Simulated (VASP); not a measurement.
# Al5C3N (P6_3mc) in VASP: settings compared, part 2 of 2

VASP 6.6.1.

### Step 3. Electric field gradients, r2SCAN

POSCAR

```
Al5C3N
1.0
    3.3087100373      0.0000000000      0.0000000000
   -1.6543550187      2.8654269461      0.0000000000
    0.0000000000      0.0000000000     21.8276150000
Al C N
10 6 2
Direct
    0.0000000000      0.0000000000      0.6590430000
    0.3333333333      0.6666666667      0.0447040000
    0.3333333333      0.6666666667      0.2623700000
    0.6666666667      0.3333333333      0.9528090000
    0.6666666667      0.3333333333      0.5447040000
    0.0000000000      0.0000000000      0.8475180000
    0.0000000000      0.0000000000      0.1590430000
    0.3333333333      0.6666666667      0.4528090000
    0.6666666667      0.3333333333      0.7623700000
    0.0000000000      0.0000000000      0.3475180000
    0.0000000000      0.0000000000      0.2488560000
    0.3333333333      0.6666666667      0.3657690000
    0.0000000000      0.0000000000      0.7488560000
    0.0000000000      0.0000000000      0.5022700000
    0.6666666667      0.3333333333      0.8657690000
    0.0000000000      0.0000000000      0.0022700000
    0.3333333333      0.6666666667      0.1296600000
    0.6666666667      0.3333333333      0.6296600000
```

INCAR.step1

```
  PREC = Accurate
  ENCUT = 520
  ISMEAR = -1
  SIGMA = 0.02
  LREAL = Auto
  LASPH = True
  NELM = 100
  NBANDS = 47
  GGA = PE
  ALGO = Normal
  EDIFF = 1E-4
  LWAVE = True
  LCHARG = False
```

INCAR.step2

```
  PREC = Accurate
  ENCUT = 520
  EDIFF = 1E-8
  ISMEAR = -1
  SIGMA = 0.02
  LREAL = Auto
  LASPH = True
  NELM = 100
  ALGO = Normal
  ISIF = 2
  LWAVE = False
  LCHARG = False
  METAGGA = R2SCAN
  LMIXTAU = True
  LEFG = True
  NBANDS = 47
  ISTART = 1
```

KPOINTS

```
regular mesh
0
Gamma
  10 10 2
```

Potentials or basis: VASP PAW PBE potentials, release 64 (Al, C, N).

Started as:

```bash
$ cat potpaw_PBE.64/Al/POTCAR potpaw_PBE.64/C/POTCAR potpaw_PBE.64/N/POTCAR > POTCAR
$ cp INCAR.step1 INCAR
$ mpirun -np 1 vasp_std > vasp.out
$ cp INCAR.step2 INCAR
$ mpirun -np 1 vasp_std > vasp.out
```

OUTCAR:

```text
PREC = Accurate
   ENCUT = 520
   EDIFF = 1E-8
   ISMEAR = -1
   LREAL = Auto
   LASPH = True
   NELM = 100
   ISIF = 2
   METAGGA = R2SCAN
   ISTART = 1

 ion  position               nearest neighbor table
   1  0.000  0.000  0.659-  13 1.96  18 2.02  18 2.02  18 2.02   9 2.96   9 2.96   9 2.96   5 3.14
                             5 3.14   5 3.14
   2  0.333  0.667  0.045-  17 1.85  16 2.12  16 2.12  16 2.12   4 2.77   4 2.77   4 2.77   7 3.14
                             7 3.14   7 3.14
   3  0.333  0.667  0.262-  11 1.93  11 1.93  11 1.93  12 2.26  10 2.67  10 2.67  10 2.67   7 2.96
                             7 2.96   7 2.96
   4  0.667  0.333  0.953-  15 1.90  16 2.19  16 2.19  16 2.19   2 2.77   2 2.77   2 2.77   6 2.99
                             6 2.99   6 2.99
   5  0.667  0.333  0.545-  18 1.85  14 2.12  14 2.12  14 2.12   8 2.77   8 2.77   8 2.77   1 3.14
                             1 3.14   1 3.14
   6  0.000  0.000  0.848-  15 1.95  15 1.95  15 1.95  13 2.15   9 2.67   9 2.67   9 2.67   4 2.99
                             4 2.99   4 2.99
   7  0.000  0.000  0.159-  11 1.96  17 2.02  17 2.02  17 2.02   3 2.96   3 2.96   3 2.96   2 3.14
                             2 3.14   2 3.14
   8  0.333  0.667  0.453-  12 1.90  14 2.19  14 2.19  14 2.19   5 2.77   5 2.77   5 2.77  10 2.99
                            10 2.99  10 2.99
   9  0.667  0.333  0.762-  13 1.93  13 1.93  13 1.93  15 2.26   6 2.67   6 2.67   6 2.67   1 2.96
                             1 2.96   1 2.96
  10  0.000  0.000  0.348-  12 1.95  12 1.95  12 1.95  11 2.15   3 2.67   3 2.67   3 2.67   8 2.99
                             8 2.99   8 2.99
[... 1419 lines left out ...]
   1      11.292    11.292   -22.584    -0.000    -0.000     0.000
   2      16.770    16.770   -33.540    -0.000    -0.000     0.000
   3     -30.967   -30.967    61.935     0.000     0.000    -0.000
   4      23.736    23.736   -47.471     0.000     0.000    -0.000
   5      16.770    16.770   -33.540    -0.000     0.000    -0.000
   6     -20.035   -20.035    40.069    -0.000     0.000    -0.000
[... 10 lines left out ...]
  17       5.403     5.403   -10.806     0.001    -0.000     0.000
  18       5.403     5.403   -10.806     0.001     0.000    -0.000
---------------------------------------------------------------------

 Electric field gradients after diagonalization (V/A^2)
 (convention: |V_zz| > |V_xx| > |V_yy|)
----------------------------------------------------------------------
 ion       V_xx      V_yy      V_zz     asymmetry (V_yy - V_xx)/ V_zz
----------------------------------------------------------------------
   1      11.292    11.292   -22.584       0.000
   2      16.770    16.770   -33.540       0.000
   3     -30.967   -30.967    61.935       0.000
   4      23.736    23.736   -47.471       0.000
   5      16.770    16.770   -33.540       0.000
   6     -20.035   -20.035    40.069       0.000
[... 10 lines left out ...]
  17       5.404     5.402   -10.806       0.000
  18       5.404     5.402   -10.806       0.000
----------------------------------------------------------------------

           NMR quadrupolar parameters

 Cq : quadrupolar parameter    Cq=e*Q*V_zz/h
 eta: asymmetry parameters     (V_yy - V_xx)/ V_zz
 Q  : nuclear electric quadrupole moment in mb (millibarn)
----------------------------------------------------------------------
 ion       Cq(MHz)       eta       Q (mb)
----------------------------------------------------------------------
   1      -0.055       0.000       1.000
   2      -0.081       0.000       1.000
   3       0.150       0.000       1.000
   4      -0.115       0.000       1.000
   5      -0.081       0.000       1.000
   6       0.097       0.000       1.000
[... 10 lines left out ...]
  17      -0.026       0.000       1.000
  18      -0.026       0.000       1.000
----------------------------------------------------------------------
```

It took 22 min on 1 thread of Intel Xeon 6975P-C (Granite Rapids), shared host; peak memory 0.47 GiB.

Results:

| Quantity | Value |
| --- | --- |
| Free energy | -154.2747 eV |
| Pressure | -3.6 GPa |
| Largest force | 0.117 eV/Å |
| Band gap on the k mesh | 1.15 eV, indirect (least direct gap 1.93 eV) |

Forces on the atoms (eV/Å):
```
Al   0.000  0.000  0.067
Al   0.000  0.000  0.026
Al   0.000  0.000  0.103
Al   0.000  0.000 -0.001
Al   0.000  0.000  0.026
Al   0.000  0.000 -0.084
Al   0.000  0.000  0.067
Al   0.000  0.000 -0.001
Al   0.000  0.000  0.103
Al   0.000  0.000 -0.084
C    0.000  0.000  0.004
C    0.000  0.000  0.027
C    0.000  0.000  0.004
C    0.000  0.000 -0.025
C    0.000  0.000  0.027
C    0.000  0.000 -0.025
N    0.000  0.000 -0.117
N    0.000  0.000 -0.117
```

Stress tensor (GPa, compression positive):
```
-3.46  0.00  0.00
 0.00 -3.46  0.00
 0.00  0.00 -3.83
```

Electric field gradients, principal values (V/Å²):
```csv
atom,Vxx,Vyy,Vzz
1 Al,11.292,11.292,-22.584
2 Al,16.770,16.770,-33.540
3 Al,-30.967,-30.967,61.935
4 Al,23.736,23.736,-47.471
5 Al,16.770,16.770,-33.540
6 Al,-20.035,-20.035,40.069
7 Al,11.292,11.292,-22.584
8 Al,23.736,23.736,-47.471
9 Al,-30.967,-30.967,61.935
10 Al,-20.035,-20.035,40.069
11 C,-6.455,-6.455,12.910
12 C,-7.459,-7.460,14.919
13 C,-6.455,-6.455,12.910
14 C,2.232,2.233,-4.465
15 C,-7.459,-7.460,14.919
16 C,2.232,2.233,-4.465
17 N,5.402,5.404,-10.806
18 N,5.402,5.404,-10.806
```

Caveat: the PAW data sets were made with another functional, which shifts forces and pressure a little.
